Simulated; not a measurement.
**Sn2Pt: band structure with PBE**

Sn2Pt:

```
CELL_PARAMETERS angstrom
0.00000 3.21250 3.21250
3.21250 0.00000 3.21250
3.21250 3.21250 0.00000
ATOMIC_POSITIONS crystal
Pt 0.00000 0.00000 0.00000
Sn 0.75000 0.75000 0.75000
Sn 0.25000 0.25000 0.25000
```

```json
{"Program": "unnamed code", "Task": "band structure", "Functional": "PBE", "Potentials or basis": "built-in PAW", "Cutoff": "420 eV (not typed: the program's choice for these potentials)", "k mesh": "7 × 7 × 7", "Occupations": "fermi-dirac, width 0.05 eV", "Spin": "no spin polarisation", "Path": "[[\"G\", \"X\", \"W\", \"K\", \"G\", \"L\", \"U\", \"W\", \"L\", \"K\"], [\"U\", \"X\"]]", "Points for each segment of the path": "14"}
```

```yaml
Pressure: 6.5 GPa
Band_gap_on_the_k_mesh: none (metal or under the smearing width)
```

Levels at the corners of the path, in eV from the Fermi level:
```tsv
point	band 19	band 20	band 21	band 22	band 23	band 24	band 25	band 26	band 27	band 28
Γ	-3.73	-3.73	-2.95	2.34	2.34	2.34	2.66	2.66	2.66	3.93
X	-4.02	-3.62	-3.62	-3.48	-3.48	-0.62	2.05	7.08	7.08	7.51
W	-4.01	-3.79	-3.79	-3.61	-2.32	2.12	2.12	4.26	5.01	6.39
K	-4.17	-4.13	-3.71	-3.07	-2.35	0.27	3.56	4.67	4.96	6.99
Γ	-3.73	-3.73	-2.95	2.34	2.34	2.34	2.66	2.66	2.66	3.93
L	-4.17	-3.69	-3.69	-0.75	-0.75	0.69	0.93	2.71	2.71	7.93
U	-4.17	-4.13	-3.71	-3.07	-2.35	0.27	3.56	4.67	4.96	6.99
W	-4.01	-3.79	-3.79	-3.61	-2.32	2.12	2.12	4.26	5.01	6.39
L	-4.17	-3.69	-3.69	-0.75	-0.75	0.69	0.93	2.71	2.71	7.93
K	-4.17	-4.13	-3.71	-3.07	-2.35	0.27	3.56	4.67	4.96	6.99
U	-4.17	-4.13	-3.71	-3.07	-2.35	0.27	3.56	4.67	4.96	6.99
X	-4.02	-3.62	-3.62	-3.48	-3.48	-0.62	2.05	7.08	7.08	7.51
```

Wall time 6.3 s on 2 threads of Arm Neoverse V2 (shared host), peak memory 0.39 GiB.

Caveat: spin-orbit coupling is left out, which moves the levels of the heavy elements.
